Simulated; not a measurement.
The system is GeI2.

```
I Ge
1.0
     4.13000    0.00000    0.00000
    -2.06500    3.57668    0.00000
     0.00000    0.00000    6.79000
I Ge
2 1
Direct
  0.66667 0.33333 0.75000
  0.33333 0.66667 0.25000
  0.00000 0.00000 0.00000
```

* Program: an electronic-structure code
* Task: relaxation of cell and atoms
* Functional: PBEsol
* Potentials or basis: built-in PAW
* Cutoff: 420 eV (not typed: the program's choice for these potentials)
* k mesh: 8 × 8 × 4
* Occupations: fermi-dirac, width 0.05 eV
* Spin: no spin polarisation

At the start: volume 33.43 Å³/atom.

Problem. Where does the relaxation end?

Solution. It ends after 5 steps and the volume is 35.05 Å³/atom (+4.8 %); space group P-3m1 (No. 164, to 0.05 Å).

Step by step:
```csv
step,energy change (eV),largest force (eV/Å),volume (Å³)
1,0.0000,0.2870,100.30
2,-0.0228,0.1327,103.64
3,-0.0271,0.0044,105.42
4,-0.0273,0.0005,105.16
5,-0.0279,0.0005,105.16
```

Final structure:
```cif
data_structure
_symmetry_space_group_name_H-M 'P 1'
_symmetry_Int_Tables_number 1
_cell_length_a 4.1992
_cell_length_b 4.1992
_cell_length_c 6.8861
_cell_angle_alpha 90.000
_cell_angle_beta 90.000
_cell_angle_gamma 120.000
_cell_volume 105.16
loop_
_atom_site_label
_atom_site_type_symbol
_atom_site_fract_x
_atom_site_fract_y
_atom_site_fract_z
_atom_site_occupancy
I1 I 0.66667 0.33333 0.74893 1
I2 I 0.33333 0.66667 0.25107 1
Ge1 Ge 0.00000 0.00000 0.00000 1
```

Caveat: the plane-wave basis is chosen anew once the cell has moved, so the energies of steps on either side of that aren't comparable; this functional lacks dispersion, which binds the layers, so the pressure and a relaxed spacing across them are unreliable; the PAW data sets come from PBE, with cores solved anew for the run's functional, which leaves a small shift of forces and pressure.

Time and hardware: the PBEsol cell relaxation behind this (3 atoms in its input) took 16 s of wall time on 2 threads of Arm Neoverse V1, with a peak memory of 0.43 GiB. Command: `dft run input.yaml --threads 2 --pin off --max-ram 5632MiB --backend cpu --events-out ev --progress --plain --runs-dir out`. The host was shared, so the time is rough. The program was a development build.
